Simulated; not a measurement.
The cell is the one relaxed in the Materials Project (mp-22095), not relaxed further here; entries there can be hypothetical.

An input for Ga$_{2}$Pt and the output that it gave: DFT, r2SCAN, all-electron PAW with datasets made for the crystal, scalar-relativistic.

```yaml
crystal:
  lattice:
    - [0.0, 2.9679178796, 2.9679178796]
    - [2.9679178796, 0.0, 2.9679178796]
    - [2.9679178796, 2.9679178796, 0.0]
  atoms:
    - { symbol: Ga, position: [0.75, 0.75, 0.75] }
    - { symbol: Ga, position: [0.25, 0.25, 0.25] }
    - { symbol: Pt, position: [0.0, 0.0, 0.0] }
kpoints:
  mp_grid: { grid: [11, 11, 11] }
  band_path:
    path:
      - [0.0, 0.0, 0.0]
      - [0.5, 0.0, 0.5]
      - [0.625, 0.25, 0.625]
      - [0.375, 0.375, 0.75]
      - [0.0, 0.0, 0.0]
      - [0.5, 0.5, 0.5]
      - [0.5, 0.25, 0.75]
      - [0.5, 0.0, 0.5]
    npoints: 8
scf:
  occupations: { method: fermi_dirac, width: 0.03 }
hamiltonian:
  xc: r2scan
  pseudopotentials: { kind: all_electron, datasets: crystal }
output:
  forces: true
  stress: true
  eigenvalues: true
  efg: { contact_densities: true }
```

What the program printed:

```
hamiltonian.pseudopotentials.datasets: crystal makes datasets for this crystal and solves the spheres of its atoms anew in each pass: cutoff 300.0 eV, the density's 2100.0 eV; for an error of 0.50 meV an atom under PBE, 1.5 meV for the cell; an energy difference from a run of another recipe may be off by several times the error for the cell, under r2SCAN by more, where some 0.1 meV an atom stays at smaller errors; Ga in spheres of 1.254 Å, 13 of its electrons in bands; Pt in spheres of 1.312 Å, 18 of its electrons in bands
Pt: output.efg is read without spin–orbit coupling, which moves field gradients at and beside such atoms by some per cent and up to a factor of two; PAW files take it under magnetization.noncollinear and magnetization.spin_orbit
Engine: dft
Pseudopotentials: kind: all_electron
Pseudopotential: Ga, paw, valence charge 13, recommended cutoff 300 eV (normal), Koelling and Harmon's equation, gaussian nucleus
Pseudopotential: Pt, paw, valence charge 18, recommended cutoff 300 eV (normal), Koelling and Harmon's equation, gaussian nucleus
Functional definition: r2SCAN
  parameter k0 = 0.174
  parameter k1 = 0.065
  parameter a1 = 4.9479
  exchange = r2scan_x(k0 = k0, k1 = k1, a1 = a1)
  correlation = r2scan_c
Crystal: 3 atoms, lattice volume = 52.286 Å³
Basis set: ecut = 300 eV, 609 PW (Γ), exchange–correlation on 96×96×96 points (27 copies of the dense FFT grid, shifted against one another)
Bands: 27, of which v1, the nominal top of the filled ones, is band 22 counted from 1 (21 counted from 0)
Symmetry: 48 space group operations
Space group: Fm-3m (ITA 225), of the structure as read, at distance tolerance 3.7e-5 Å
k-points: 56 of 1331
Non-local potential: Ga, projectors of the file, l = 0: 1, l = 1: 1, l = 2: 2
Non-local potential: Pt, projectors of the file, l = 0: 2, l = 1: 2, l = 2: 2
PAW form: soft (Blöchl's): semilocal exchange-correlation on the pseudo side does not see the compensation charge
PAW one-centre angular grid: Ga, 590 points (default); XC on its mesh's 1887 points in the sphere
PAW one-centre angular grid: Pt, 590 points (default); XC on its mesh's 1801 points in the sphere
Initial density: superposition of atomic densities (neutral atoms: chi_scale 0, normalization atom)
Initial wavefunctions: pseudopotential atomic-orbital guess
Functional: x = r2scan, c = r2scan; τ floored in thin density (d = 2e-4 eV/Å³)
iter 1 solved again at ethr=3.30e-3 eV; its pass at ethr=1.00e-1 eV (dr2=1.45e0 eV) is discarded
SCF iter   1: F=—  HF=-606834.823916 eV  |F-HF|=—  |Δ(HF+E_count)|=         —  Δρ=5.48e-2  dr2=1.44e0  dr2_τ=1.29e-2  ethr=3.30e-3  ⟨swp⟩=2.7  Hψ=7122  notcnv=0
preconditioner: auto → Kerker (q_TF=auto, 2.651 Å⁻¹)  [metal: Δε(μ)=0.035 eV  Ē_g=15.139 eV  σ=0.030 eV  W_gap=0.26  n_scr=14 (ndim 8)  ℏωp=30.8 eV  f_vac=0.007  D(μ)=1.55/eV (n_scr^D=14)]
SCF iter   2: F=—  HF=-606834.721842 eV  |F-HF|=—  |Δ(HF+E_count)|=   1.02e-1  Δρ=3.03e-2  dr2=4.19e-1  dr2_τ=1.64e-3  ethr=3.28e-3  ⟨swp⟩=2.0  Hψ=3025  notcnv=0
SCF iter   3: F=—  HF=-606834.749211 eV  |F-HF|=—  |Δ(HF+E_count)|=   2.74e-2  Δρ=7.81e-3  dr2=4.79e-2  dr2_τ=3.97e-5  ethr=9.51e-4  ⟨swp⟩=3.1  Hψ=3575  notcnv=0
SCF iter   4: F=—  HF=-606834.759679 eV  |F-HF|=—  |Δ(HF+E_count)|=   1.05e-2  Δρ=6.40e-3  dr2=3.49e-2  dr2_τ=6.04e-6  ethr=1.09e-4  ⟨swp⟩=2.4  Hψ=3450  notcnv=0  defer=2
SCF iter   5: F=—  HF=-606834.765316 eV  |F-HF|=—  |Δ(HF+E_count)|=   5.64e-3  Δρ=2.93e-3  dr2=4.18e-3  dr2_τ=2.04e-4  ethr=7.92e-5  ⟨swp⟩=3.1  Hψ=3829  notcnv=0
SCF iter   6: F=—  HF=-606834.770586 eV  |F-HF|=—  |Δ(HF+E_count)|=   5.27e-3  Δρ=1.84e-3  dr2=1.97e-3  dr2_τ=2.97e-5  ethr=9.49e-6  ⟨swp⟩=3.1  Hψ=3726  notcnv=0
SCF iter   7: F=—  HF=-606834.771119 eV  |F-HF|=—  |Δ(HF+E_count)|=   5.33e-4  Δρ=1.23e-3  dr2=9.19e-4  dr2_τ=1.01e-6  ethr=4.48e-6  ⟨swp⟩=2.2  Hψ=3174  notcnv=0  defer=2
iter 8 solved again at ethr=5.95e-8 eV; its pass at ethr=2.09e-6 eV (dr2=2.62e-5 eV) is discarded
SCF iter   8: F=—  HF=-606834.771527 eV  |F-HF|=—  |Δ(HF+E_count)|=   4.07e-4  Δρ=1.83e-4  dr2=2.71e-5  dr2_τ=5.84e-7  ethr=5.95e-8  ⟨swp⟩=3.1  Hψ=6162  notcnv=0  defer=2
SCF iter   9: F=—  HF=-606834.771522 eV  |F-HF|=—  |Δ(HF+E_count)|=   4.63e-6  Δρ=8.60e-5  dr2=5.45e-6  dr2_τ=6.08e-8  ethr=5.95e-8  ⟨swp⟩=3.1  Hψ=3506  notcnv=0  defer=1
SCF iter  10: F=—  HF=-606834.771523 eV  |F-HF|=—  |Δ(HF+E_count)|=   1.16e-6  Δρ=4.01e-5  dr2=1.41e-6  dr2_τ=7.51e-9  ethr=1.24e-8  ⟨swp⟩=3.1  Hψ=2914  notcnv=0  defer=1
SCF iter  11: F=—  HF=-606834.771524 eV  |F-HF|=—  |Δ(HF+E_count)|=   1.85e-7  Δρ=1.70e-5  dr2=2.58e-7  dr2_τ=1.02e-9  ethr=3.22e-9  ⟨swp⟩=3.1  Hψ=2844  notcnv=0  defer=1
SCF iter  12: F=-606834.771524 eV  HF=-606834.771524 eV  |F-HF|=5.47e-9  |Δ(HF+E_count)|=   2.27e-8  Δρ=4.46e-6  dr2=1.84e-8  dr2_τ=1.89e-10  ethr=5.86e-10  ⟨swp⟩=3.1  Hψ=2965  notcnv=0
SCF 1 converged in 12 iterations: F = -606834.771524 eV  dr2 = 1.84e-8
  Residual-converged pass: ⟨swp⟩=3.0  Hψ=3651  notcnv=0  max |occ|·‖R‖ = 6.4e-6 eV (tolerance 6.5e-6 eV)  dr2=1.81e-8  dr2_τ=1.83e-10  dr2_onsite=2.18e-8  max |Δocc| = 3.5e-10
  greatest PAW one-centre occupation: 0.996 electrons in one spin orbital (limit 2), on the Pt atom at site 2 (counted from 0), in its partial waves of l = 1
NSCF: frozen V_eff on 57 k-points
SCF converged after 12 iterations
Free energy (F): -606834.771524 eV
Harris-Foulkes:  -606834.771524 eV  (|F-HF|=5.47e-9)
Internal energy: -606834.767559 eV  (E = F + TS)
E sigma→0 (E₀):  -606834.769542 eV
Entropy (-TS):   -0.003965 eV (-1.322 meV/atom)
Past the cutoff: the bands carry plane waves up to 2.50 times it, of which those up to 1.5 times it add -0.000866 eV an atom, each by itself; the spheres take 0.000813 eV an atom off the energy for waves past 2.50 times it
Past the cutoffs: a stress includes 0.0056 GPa for waves and charges beyond them, in addition to the slope of what the spheres take
In the spheres:  the bands' charges fall short by 1.3e-6 e at most (sound up to 1e-3)
Fermi energy:    16.485802 eV
--- Per-component energies (eV) ---
  The terms above E_closure are by the made datasets' own strengths, without shells solved beside the bands.
--- Forces (eV/Å), atoms counted from 1 ---
  atom   1  Ga    -0.00000000    -0.00000000     0.00000000
  atom   2  Ga    -0.00000000    -0.00000000     0.00000000
  atom   3  Pt    -0.00000000     0.00000000     0.00000000
  max |Σ_I F_I| component: 2.31e-17 eV/Å
--- Stress (GPa, compression-positive) ---
        0.018565       0.000000      -0.000000
        0.000000       0.018565       0.000000
       -0.000000      -0.000000       0.018565
  P = ⅓ Tr σ = 0.0186 GPa (0.186 kbar)
--- PAW observables at the nuclei: V_zz in 10²¹ V/m², potentials from the cell's mean, atoms counted from 1 ---
  atom   1  Ga V_zz =    -0.000000   η = 0.0000   by run symmetry: forbidden
            electrostatic potential = -4138.384311 V   contact ρ = 187199.602364 e/Å³
  atom   2  Ga V_zz =    +0.000000   η = 0.0000   by run symmetry: forbidden
            electrostatic potential = -4138.384311 V   contact ρ = 187199.602364 e/Å³
  atom   3  Pt V_zz =    -0.000000   η = 0.0000   by run symmetry: forbidden
            electrostatic potential = -16116.941741 V   contact ρ = 12052641.161526 e/Å³
--- Band table (eV; the first three rows and the last of 56) ---
  k-point 0: bands = ["-84.3042", "-37.9388", "-37.9388", "-37.9388", "0.9798", "0.9798", "1.0896", "1.0896", "1.0896", "1.2620", "1.2620", "1.2620", "1.3994", "1.3994", "5.0171", "11.2882", "11.2882", "11.2882", "13.0356", "13.0356", "16.9680", "21.8933", "21.8933", "21.8933"]
  k-point 1: bands = ["-84.3042", "-37.9391", "-37.9389", "-37.9389", "0.9885", "0.9885", "1.0872", "1.0931", "1.0931", "1.2588", "1.2588", "1.2621", "1.3904", "1.3904", "5.1390", "11.1331", "11.3394", "11.3394", "13.0120", "13.0120", "17.1226", "19.9182", "20.9691", "20.9691"]
  k-point 2: bands = ["-84.3042", "-37.9397", "-37.9389", "-37.9389", "1.0135", "1.0135", "1.0841", "1.1031", "1.1031", "1.2492", "1.2492", "1.2584", "1.3647", "1.3647", "5.4981", "10.7505", "11.4735", "11.4735", "12.9660", "12.9660", "16.8606", "18.6669", "19.9993", "19.9993"]
  k-point 55: bands = ["-84.3042", "-37.9410", "-37.9408", "-37.9398", "1.0772", "1.0782", "1.0833", "1.1294", "1.1847", "1.1857", "1.2018", "1.2501", "1.2757", "1.2977", "9.3376", "9.4798", "10.9767", "11.4887", "12.8005", "13.1854", "13.5648", "13.8322", "15.6418", "21.1191"]
```

The run behind this (3 atoms in its input) took 50 s of wall time on one thread (processor not recorded). The program was a development build.
